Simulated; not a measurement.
## GeS, space group Cmcm: a convergence test of the k-point mesh, step by step

Program: the program's Python interface.

Typed at the interpreter:
```pycon
>>> import dft as az
>>> cell = (
...     az.Lattice.from_parameters(3.868238, 11.057996, 3.861751, alpha=90, beta=90, gamma=90)
...     .space_group(63, hermann_mauguin="Cmcm")
...     .atom("Ge", [0.0, 0.1383, 0.75])
...     .atom("S", [0.0, 0.350903, 0.75])
...     .primitive()
... )
>>> cell.resolved().tree()["lattice"]
((1.9341189999999995, -5.528998, 0.0), (1.9341190000000004, 5.528998, 0.0), (2.364640500627045e-16, 2.364640500627045e-16, 3.8617509999999995))
>>> calc = (
...     cell.calculation()
...     .functional("pbesol", dispersion="d3bj")
...     .basis(24 * az.Ry, xc_grid=1)
...     .occupations(az.OccupationsMethod.GAUSSIAN, width=0.1)
...     .scf(algorithm="direct_min")
...     .stress()
... )
>>> rows = []
>>> for value in [(2, 2, 2), (3, 3, 3), (4, 4, 4), (5, 5, 5), (6, 6, 6), (8, 8, 7)]:
...     summary = calc.kpoints(mesh=value).run(threads=1, backend="cpu").report
...     rows.append((value, summary["free_energy_ev"] / len(summary["lattice"]["sites"]), summary["n_iterations"], sum(summary["stress_gpa"][i][i] for i in range(3)) / 3, summary["n_kpoints"]))
...
DeckWarning: basis.ecutwfc = 326.536634951856 eV is below the records' recommended 420 eV, and the density's cutoff is lower with it unless basis.ecutrho_ratio is high enough to keep the records' density cutoff: compare with a run at a higher cutoff
RunWarning: dispersion: an atom stands within reach of a switch of its C6 between two reference coordination numbers of its element: through that C6 alone, e_disp changes by 0.025 eV or more while the distances to its neighbours run over a stretch of 0.05 Å that contains this geometry (sites counted from 0 in the [...]
>>> print("        mesh   F/atom (eV)    iterations       P (GPa)      k-points")
        mesh   F/atom (eV)    iterations       P (GPa)      k-points
>>> for row in rows:
...     print(f"{str(row[0]):>12s}  {row[1]:12.5f}  {row[2]:12d}  {row[3]:12.3f}  {row[4]:12d}")
...
   (2, 2, 2)   -2569.47862             6        -1.550             6
   (3, 3, 3)   -2569.69318             6        -2.475             8
   (4, 4, 4)   -2569.71282             6        -3.246            21
   (5, 5, 5)   -2569.70210             6        -3.120            27
   (6, 6, 6)   -2569.70262             6        -3.032            52
   (8, 8, 7)   -2569.70328             6        -3.107            84
>>> # the last row is the reference
>>> for row in rows[:-1]:
...     shift = 1000 * (row[1] - rows[-1][1])
...     print(f"{row[0]}: {shift:+.2f} meV/atom" + ("  (within 1 meV)" if abs(shift) < 1 else ""))
...
(2, 2, 2): +224.66 meV/atom
(3, 3, 3): +10.10 meV/atom
(4, 4, 4): -9.54 meV/atom
(5, 5, 5): +1.18 meV/atom
(6, 6, 6): +0.66 meV/atom  (within 1 meV)
```

From 6×6×6 on it stays within 1 meV an atom of the value at 8×8×7; the first row (2×2×2) is off by 224.7 meV and the last but one by 0.66 meV. It goes up and down, since the sum over k-points isn't variational. The pressure moves from -1.55 to -3.11 GPa. The last run costs about 11.5 times the first.

What to keep in mind:
- The cutoff lies under the one recommended for these potentials.
- Under the recommended cutoff a pressure can be off by several GPa, even in sign.
- Pressure is positive in compression.
- The structure comes from a database of computed cells and needn't be a stable or known phase.
- Warnings are shown shortened and without file and line.
- Shifts are counted from the finest mesh, which is itself no proven limit.
- Run time: 56 s on 1 thread of Intel(R) Xeon(R) Platinum 8259CL CPU @ 2.50GHz (Skylake/Cascade Lake), on a shared host, peak memory 0.62 GiB.

(Lines on the test bed's own set-up are left out of the output.)
